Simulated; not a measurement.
CdO under changes of volume

One of the cells (16.468 Å³/atom); the others are scaled copies at fixed shape and fractional positions:

```xyz
4
Lattice="3.6439 0.0000 0.0000 -1.8219 3.1557 0.0000 0.0000 0.0000 5.7285" Properties=species:S:1:pos:R:3 pbc="T T T"
Cd    0.0000    2.1038    5.7208
Cd    1.8219    1.0519    2.8566
O     0.0000    2.1038    2.2126
O     1.8219    1.0519    5.0768
```

Measurements of this composition are mostly on another form, of space group No. 225.

- Program: an electronic-structure code
- Functional: PBE
- Potentials or basis: built-in PAW
- Cutoff: 420 eV (not typed: the program's choice for these potentials)
- k mesh: 8 × 8 × 5
- Occupations: fermi-dirac, width 0.05 eV
- Spin: no spin polarisation

```tsv
volume (Å³/atom)	energy over the lowest point (meV/atom)	pressure (GPa)	largest force (eV/Å)
15.480	40.32	10.0	0.034
15.809	22.76	7.2	0.024
16.139	10.53	4.7	0.015
16.468	3.10	2.5	0.007
16.797	0.00	0.6	0.001
17.127	0.70	-1.2	0.008
17.456	?	?	?
```

Problem. What does the run at 17.456 Å³/atom give?

Solution. Energy over the lowest point 4.85 meV/atom; pressure -2.8 GPa; largest force 0.015 eV/Å.

Worked out: A Birch-Murnaghan fit of order 3 (a polynomial in V^(-2/3)) to the other rows has its minimum at 16.90 Å³/atom with B0 = V·E''(V) = 93 GPa and B' = 4.7 at fixed shape and positions, which overstates the stiffness. It gives 4.85 meV/atom at 17.456 Å³/atom, against the run's 4.85, and -dE/dV = -2.8 GPa, against -2.8.

Energies are extrapolated to zero smearing.

Cost: 7 timed runs behind this (PBE single point; inputs of 4 atoms) needed 2.3 to 3.5 s of wall time each (median 2.5 s), on 2 threads of Arm Neoverse V1. Launch command: `dft run input.yaml --threads 2 --pin off --max-ram 5632MiB --backend cpu --events-out ev --progress --plain --runs-dir out`. The hosts were shared with other jobs. The program was a development build.
